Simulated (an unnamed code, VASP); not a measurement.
Given: the input of a run of the unnamed code on CoO.

Contents of input.yaml:

```yaml
crystal:
  lattice:
    - [-1.4772158519, 1.4772158519, 2.0642304156]
    - [1.4772158519, -1.4772158519, 2.0642304156]
    - [1.4772158519, 1.4772158519, -2.0642304156]
  atoms:
    - { symbol: Co, position: [0.0, 0.0, 0.0], spin: 2.0 }
    - { symbol: O, position: [0.5, 0.5, 0.0] }
hamiltonian:
  xc: pbe
  pseudopotentials: { kind: paw }
magnetization:
  spin_polarized: true
kpoints:
  mp_grid: { grid: [12, 12, 12] }
scf:
  occupations: { method: fermi_dirac, width: 0.05 }
output:
  forces: true
  stress: true
  eigenvalues: true
```

Potentials or basis: unnamed-code PAW.

Run with:

```console
$ dft run input.yaml --threads 1 --pin off --max-ram 3584MiB --backend cpu --events-out ev --progress --plain --runs-dir out
```

Problem. Set up the same calculation for VASP 6.6.1. Potentials there: VASP PAW PBE potentials, release 64 (Co, O).

Solution. As run (the cutoff follows the program's own potentials):

The input INCAR:

```
SYSTEM = CoO
PREC = Accurate ; ENCUT = 520
EDIFF = 1E-7 ; ISMEAR = -1
SIGMA = 0.05 ; LREAL = .False.
LASPH = .True. ; NELM = 100
ALGO = Normal ; ISIF = 2
LWAVE = .False. ; LCHARG = .False.
ISPIN = 2 ; MAGMOM = 2 0
LORBIT = 11 ; LMAXMIX = 4
GGA = PE ; NBANDS = 18
```

Contents of KPOINTS:

```
Automatic mesh
0
Gamma
  12 12 12
  0 0 0
```

File POSCAR:

```
CoO
1.0
   -1.4772158519      1.4772158519      2.0642304156
    1.4772158519     -1.4772158519      2.0642304156
    1.4772158519      1.4772158519     -2.0642304156
Co O
1 1
Direct
    0.0000000000      0.0000000000      0.0000000000
    0.5000000000      0.5000000000      0.0000000000
```

Potentials or basis: VASP PAW PBE potentials, release 64 (Co, O).

Launch:

```bash
$ cat potpaw_PBE.64/Co/POTCAR potpaw_PBE.64/O/POTCAR > POTCAR
$ mpirun -np 1 vasp_std > vasp.out
```

Both were run:

|  | VASP | unnamed code | unnamed code less VASP |
| --- | --- | --- | --- |
| gap on the k mesh at the Fermi level (eV) | none | none | - |
| pressure (GPa) | 9.7 | 10.6 | +0.92 |
| largest component of the traceless stress (GPa) | 0.58 | 0.48 | -0.102 |
| net moment per atom (μB) | 1.29 | 1.33 | +0.031 |
| size of the moment on the site where the two differ most (μB) | 2.33 | 2.27 | -0.052 |

Site moments also hang on the region over which each program counts them. A gap of «none» marks a metal or a gap that the smearing closes. With one functional, cell and mesh, what is left measures potentials, basis and numerics. The two sets of potentials don't hold the same shells in valence.

Caveats: a cell with one magnetic atom can't hold antiferromagnetic order, which such compounds often take; semilocal functionals often make such compounds metallic where correlation or magnetic order opens a gap, which also shifts bond lengths; the pressure holds a Pulay correction of +0.8 GPa for the finite cutoff (unnamed code).

How long it took:

- unnamed code: 19 s of wall time on 1 thread of an Intel Xeon at 2.3 GHz, started by `dft run input.yaml --threads 1 --pin off --max-ram 3584MiB --backend cpu --events-out ev --progress --plain --runs-dir out`.

Each run was timed once on a shared host, so it is rough. A time includes anything else that the run computed. The unnamed code was a development build. These times show the scale of the cost.
